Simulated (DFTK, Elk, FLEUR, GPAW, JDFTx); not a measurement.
## KCl: energy against volume and a worked fit

Space group Fm-3m (No. 225). a = 6.293 Å, b = 6.293 Å, c = 6.293 Å, α = 90.00°, β = 90.00°, γ = 90.00°
```json
{"atom": "K", "site": "4a", "symmetry": "m-3m", "x": "0.0000", "y": "0.0000", "z": "0.0000"}
{"atom": "Cl", "site": "4b", "symmetry": "m-3m", "x": "0.5000", "y": "0.0000", "z": "0.0000"}
```

The cell was scaled at fixed shape and fractions and run with GPAW, PAW data sets generated for this functional, cutoff 600 eV; PBEsol, k mesh 7 × 7 × 7 on the cell of 2 atoms, fermi-dirac occupations of 0.05 eV, no spin polarisation, no spin-orbit coupling. Energies are those that the program minimises, any entropy of the smearing included.

| V (Å³/atom) | energy over the lowest row (meV/atom) |
| --- | --- |
| 29.2819 | 2.599 |
| 29.9049 | 0.472 |
| 30.5279 | 0.000 |
| 31.1509 | ? |
| 31.7739 | 3.294 |
| 32.3969 | 6.655 |
| 33.0200 | 10.997 |

Fit the third-order Birch-Murnaghan form, give V0, B0 and B′, and predict the energy left open.

With y = (V0/V)^(2/3), E = E0 + (9 V0 B0/16) [(y - 1)³ B′ + (y - 1)² (6 - 4y)]. Least squares through the rows shown give V0 = 30.3986 Å³/atom, E0 = -0.024 meV, B0 = 18.84 GPa (1 eV/Å³ = 160.218 GPa) and B′ = 5.79, with a largest miss of 0.008 meV. At V = 31.1509 the form with these constants gives 1.012 meV; the run gave 1.057 meV an atom. Other set-ups at this level, from all their volumes (Å³/atom, GPa): DFTK, PseudoDojo SR PBEsol 0.4.1 standard (PBEsol): V0 30.406, B0 18.45; Elk, all-electron APW+lo, large basis: V0 30.424, B0 18.43; FLEUR, all-electron, FLAPW: V0 30.429, B0 18.5; JDFTx, PseudoDojo-SR-PBEsol-0.4.1-standard: V0 30.405, B0 18.46. Measured volume: 31.15 Å³/atom at 298.15 K (a printed reference work), so the fit lies -2.4 % from it. The runs are for a static lattice.

Wall time of the runs with 2 atoms in the input, where recorded: PBEsol equation of state in GPAW, 1.9 min on one thread of Intel Xeon Platinum 8488C (Sapphire Rapids). The hosts were shared, so the times are rough.
